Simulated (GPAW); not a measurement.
Crystal: Si2Ni.

```
Ni Si
1.0
     0.00000    2.70300    2.70300
     2.70300    0.00000    2.70300
     2.70300    2.70300    0.00000
Ni Si
1 2
Direct
  0.00000 0.00000 0.00000
  0.75000 0.75000 0.75000
  0.25000 0.25000 0.25000
```

- Program: GPAW 26.7.0
- Task: relaxation of cell and atoms
- Functional: RPBE
- Potentials or basis: the program's PAW data sets (release 1.2.1) made for this functional
- Cutoff: 600 eV
- Basis: pw
- k mesh: 9 × 9 × 9
- Occupations: fermi-dirac, width 0.05 eV
- Spin: collinear spin, ferromagnetic start
- Starting moments: [1.0, 0.0, 0.0] μB

At the start: pressure 8.0 GPa; volume 13.17 Å³/atom.

Q: How do energy, volume and symmetry change on relaxing?

A: Over 4 steps the energy falls by 17.4 meV/atom and the volume is 13.87 Å³/atom (+5.4 %); space group Fm-3m (No. 225, to 0.05 Å); moment 0.00 μB per cell.

The path:
| step | energy change (eV) | largest force (eV/Å) | pressure (GPa) | volume (Å³) |
| --- | --- | --- | --- | --- |
| 1 | 0.0000 | 0.0000 | 7.97 | 39.50 |
| 2 | -0.0170 | 0.0000 | 6.43 | 39.87 |
| 3 | -0.0522 | 0.0000 | 0.26 | 41.54 |
| 4 | -0.0523 | 0.0000 | 0.01 | 41.62 |

Final structure:
```
Ni Si
1.0
     0.00000    2.75048    2.75048
     2.75048    0.00000    2.75048
     2.75048    2.75048    0.00000
Ni Si
1 2
Direct
  0.00000 0.00000 0.00000
  0.75000 0.75000 0.75000
  0.25000 0.25000 0.25000
```

Caveat: each step starts from the last one's moments, so a moment once lost doesn't come back; the stock nickel data set gives pressures a few GPa off other programs; the real-space grid changes only in steps as the cell moves.

Cost: the RPBE cell relaxation behind this (3 atoms in its input) took 3.9 min (wall time) on one thread of Arm Neoverse V1. The host was shared with other jobs.
